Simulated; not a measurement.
**MgTe: equation of state with PBE**

Crystal: MgTe.

```
Te Mg
1.0
     0.00000    2.97240    2.97240
     2.97240    0.00000    2.97240
     2.97240    2.97240    0.00000
Te Mg
1 1
Direct
  0.50000 0.50000 0.50000
  0.00000 0.00000 0.00000
```

The cell comes from a database or a generator and needn't be the stable form of this composition.

```
Program             : unnamed code
Task                : equation of state
Functional          : PBE
Potentials or basis : all-electron LAPW, scalar-relativistic
Basis error allowed : 0.0005 eV/atom
k mesh              : 8 × 8 × 8
Occupations         : fermi-dirac, width 0.05 eV
Spin                : no spin polarisation
```

```json
{
  "Equilibrium volume": "26.67 Å³/atom",
  "Bulk modulus": "46 GPa",
  "Pressure derivative of the bulk modulus": "4.2"
}
```

Energy against volume, from the lowest point:
| volume (Å³/atom) | energy (meV/atom) |
| --- | --- |
| 24.686 | 24.15 |
| 25.211 | 12.53 |
| 25.736 | 4.89 |
| 26.262 | 0.83 |
| 26.787 | 0.00 |
| 27.312 | 2.07 |
| 27.837 | 6.78 |

All runs of the series together: 30 s on 1 thread of Arm Neoverse V2 (shared host).

Spin-orbit coupling is left out, which matters for the levels of Te.
